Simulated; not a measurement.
**TiO2 with nitrogen replacing O — gradients around a point defect**

Defect: nitrogen replacing O, cell charge -1, 36 atoms; a supercell of TiO2 (rutile type, P4_2/mnm) built from a structure deposited in the COD, with the ions relaxed around the defect (PBE).

Space group Pmm2 (No. 25); a = 6.4969, b = 8.8770, c = 6.4969 Å.

```csv
site,Wyckoff,site symmetry,x,y,z
Ti1,1a,mm2,0.0000,0.0000,0.0127
Ti2,2g,m..,0.0000,0.3334,0.9867
Ti4,1c,mm2,0.5000,0.0000,0.4948
Ti5,2h,m..,0.5000,0.3333,0.5042
Ti7,2g,m..,0.0000,0.1602,0.4961
Ti8,1b,mm2,0.0000,0.5000,0.4851
Ti10,2h,m..,0.5000,0.1671,0.9962
Ti11,1d,mm2,0.5000,0.5000,0.0103
N,1a,mm2,0.0000,0.0000,0.3044
O14,2g,m..,0.0000,0.3340,0.3042
O16,1c,mm2,0.5000,0.0000,0.8056
O17,2h,m..,0.5000,0.3348,0.8065
O19,4i,1,0.3065,0.1676,0.5037
O20,2f,.m.,0.3052,0.5000,0.5003
O22,4i,1,0.8024,0.1679,0.9977
O23,2f,.m.,0.8025,0.5000,0.0034
O25,1a,mm2,0.0000,0.0000,0.6959
O26,2g,m..,0.0000,0.3377,0.6990
O28,1c,mm2,0.5000,0.0000,0.1972
O29,2h,m..,0.5000,0.3322,0.1976
```

One atom of each set is listed; the run and its k-mesh use a cell of 36 atoms with edges of 6.50, 6.50, 8.88 Å.

Level of theory: DFT, PBE, plane waves and PAW (field gradients read without the response of the frozen cores, which leaves them typically 4 to 6 % off), scalar-relativistic, 420 eV cutoff, Γ-centred 4×4×3 k-points, Fermi–Dirac smearing 0.01 eV, cell charge -1.

C_Q = eQV_zz/h, which is 24.18 MHz for Q = 1 b and V_zz = 10²¹ V/m²; η = (V_xx − V_yy)/V_zz.

Moments used: Q(14N) = 20.44 mb; Q(47Ti) = 302.0 mb; Q(17O) = -25.58 mb.

Q: What gradients do the nuclei at and around the defect feel?

A: The run is not spin-polarised.

```csv
site,atoms alike,distance (Å),to the next image (Å),V_zz (10²¹ V/m²),η,C_Q (MHz)
N,1,0.00,6.50,1.71,0.24,0.847
Ti7,2,1.89,5.44,-3.19,0.83,-23.3
Ti1,1,1.90,4.60,2.51,0.82,18.3
O25,1,2.54,3.95,-1.95,0.94,1.21
O22,4,2.80,4.91,-3.04,0.78,1.88
O19,4,2.80,4.92,2.33,1.00,-1.44
O17,2,5.46,5.46,-2.82,0.87,1.75
Ti11,1,5.82,5.82,-1.84,0.50,-13.4
```

The nearest sites are listed, then the nearest (where missing) and the farthest of each element: 8 of 20 sites, with |V_zz| up to 3.26 on the others.

In the pure host the sites of O and Ti aren't cubic and carry a gradient already, which isn't given here, so their values aren't the defect's effect alone.

The impurity has 3 Ti at 1.89–1.90 Å.

The defect repeats with the cell of 36 atoms, so it feels its images. O17 and Ti11 lie about as near to a second image as to the first, so V_zz and η there (zeros too) aren't those beside a lone defect. The relaxation keeps the site symmetry mm2 of the start, so the impurity can move only along its axis; a start off the site could end lower. A uniform background compensates the cell's charge. Where η is near 1 the sign of V_zz means little.

The relaxation (11 steps) took 5.8 min of wall time (21 min of CPU time) and 2.4 GiB at its peak, on 4 threads of Intel Xeon Platinum 8259CL CPU @ 2.50GHz (Skylake/Cascade Lake) (x86_64; 16 cores open to the job, memory cap 8.0 GiB, no GPU), a shared host with a load of 0.7 a core.
